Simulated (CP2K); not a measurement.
Here is a CP2K 2026.2 calculation.

File sio2_relax.inp:

```
&GLOBAL
  PROJECT sio2_relax
  RUN_TYPE GEO_OPT
  PRINT_LEVEL LOW
&END GLOBAL
&FORCE_EVAL
  METHOD QS
  STRESS_TENSOR ANALYTICAL
  &DFT
    BASIS_SET_FILE_NAME BASIS_MOLOPT_UZH
    POTENTIAL_FILE_NAME POTENTIAL_UZH
    &MGRID
      CUTOFF 600
      REL_CUTOFF 60
      NGRIDS 4
    &END MGRID
    &QS
      METHOD GPW
      EPS_DEFAULT 1.0E-10
      EXTRAPOLATION USE_PREV_P
    &END QS
    &KPOINTS
      SCHEME MONKHORST-PACK 5 5 4
      GAMMA_CENTERED T
    &END KPOINTS
    &SCF
      SCF_GUESS ATOMIC
      EPS_SCF 1.0E-6
      MAX_SCF 100
      ADDED_MOS 24
      CHOLESKY OFF
      EPS_EIGVAL 1.0E-7
      &DIAGONALIZATION ON
        ALGORITHM STANDARD
      &END DIAGONALIZATION
      &MIXING ON
        METHOD BROYDEN_MIXING
        ALPHA 0.4
        BETA 1.5
        NBUFFER 8
      &END MIXING
      &SMEAR ON
        METHOD FERMI_DIRAC
        ELECTRONIC_TEMPERATURE 580.23
      &END SMEAR
    &END SCF
    &XC
      &XC_FUNCTIONAL
        &GGA_X_PBE
        &END GGA_X_PBE
        &GGA_C_PBE
        &END GGA_C_PBE
      &END XC_FUNCTIONAL
    &END XC
    &PRINT
      &KPOINTS ON
      &END KPOINTS
      &MULLIKEN ON
        &EACH
          GEO_OPT 0
        &END EACH
        ADD_LAST NUMERIC
      &END MULLIKEN
      &MO ON
        ENERGIES T
        OCCUPATION_NUMBERS T
        &EACH
          QS_SCF 0
          GEO_OPT 0
        &END EACH
        ADD_LAST NUMERIC
      &END MO
    &END PRINT
  &END DFT
  &SUBSYS
    &CELL
      A 4.9165578074 0.0000000000 0.0000000000
      B -2.4582789037 4.2578639604 0.0000000000
      C 0.0000000000 0.0000000000 5.4316252501
      PERIODIC XYZ
    &END CELL
    &COORD
      SCALED
      Si  0.4687982300 0.0000000000 0.6666666667
      Si  0.5312017700 0.5312017700 0.0000000000
      Si  0.0000000000 0.4687982300 0.3333333333
      O   0.7314397900 0.1445383600 0.4521804000
      O   0.8554616400 0.5869014300 0.1188470667
      O   0.4130985700 0.2685602100 0.7855137333
      O   0.2685602100 0.4130985700 0.2144862667
      O   0.5869014300 0.8554616400 0.8811529333
      O   0.1445383600 0.7314397900 0.5478196000
    &END COORD
    &KIND Si
      BASIS_SET TZVP-MOLOPT-PBE-GTH-q4
      POTENTIAL GTH-PBE-q4
    &END KIND
    &KIND O
      BASIS_SET TZVP-MOLOPT-PBE-GTH-q6
      POTENTIAL GTH-PBE-q6
    &END KIND
    &PRINT
      &ATOMIC_COORDINATES ON
      &END ATOMIC_COORDINATES
      &CELL ON
      &END CELL
      &SYMMETRY ON
      &END SYMMETRY
    &END PRINT
  &END SUBSYS
  &PRINT
    &FORCES ON
    &END FORCES
    &STRESS_TENSOR ON
    &END STRESS_TENSOR
  &END PRINT
&END FORCE_EVAL
&MOTION
  &GEO_OPT
    OPTIMIZER BFGS
    MAX_ITER 40
    MAX_FORCE [eV*angstrom^-1] 0.03
    RMS_FORCE [eV*angstrom^-1] 0.03
    MAX_DR 1.0E-2
    RMS_DR 1.0E-2
  &END GEO_OPT
  &PRINT
    &TRAJECTORY ON
    &END TRAJECTORY
    &CELL ON
    &END CELL
    &FORCES ON
    &END FORCES
    &STRESS ON
    &END STRESS
    &RESTART OFF
    &END RESTART
    &RESTART_HISTORY OFF
    &END RESTART_HISTORY
  &END PRINT
&END MOTION
```

Potentials or basis: POTENTIAL_UZH Si GTH-PBE-q4, O GTH-PBE-q6; TZVP-MOLOPT-PBE-GTH basis.

Launch:

```bash
$ OMP_NUM_THREADS=1 cp2k.psmp -i sio2_relax.inp -o sio2_relax.out
```

(1) What does it give for the Mulliken charges?

(2) Estimate the energy gained by relaxing.

(3) Predict the band gap on the k mesh.

Results:

(1) Si +1.24; O -0.62 e.

(2) 4.2 meV/atom.

(3) 5.77 eV, indirect (least direct gap 6.04 eV).

Caveat: an odd mesh through Γ misses points on the zone boundary, where band edges often lie; the basis of atomic orbitals isn't converged, which shifts pressures, moduli and gaps.

Run time: the PBE relaxation behind this (9 atoms in its input) took 7.2 min of wall time on one thread of Arm Neoverse V2. The host was shared, so the time is rough.
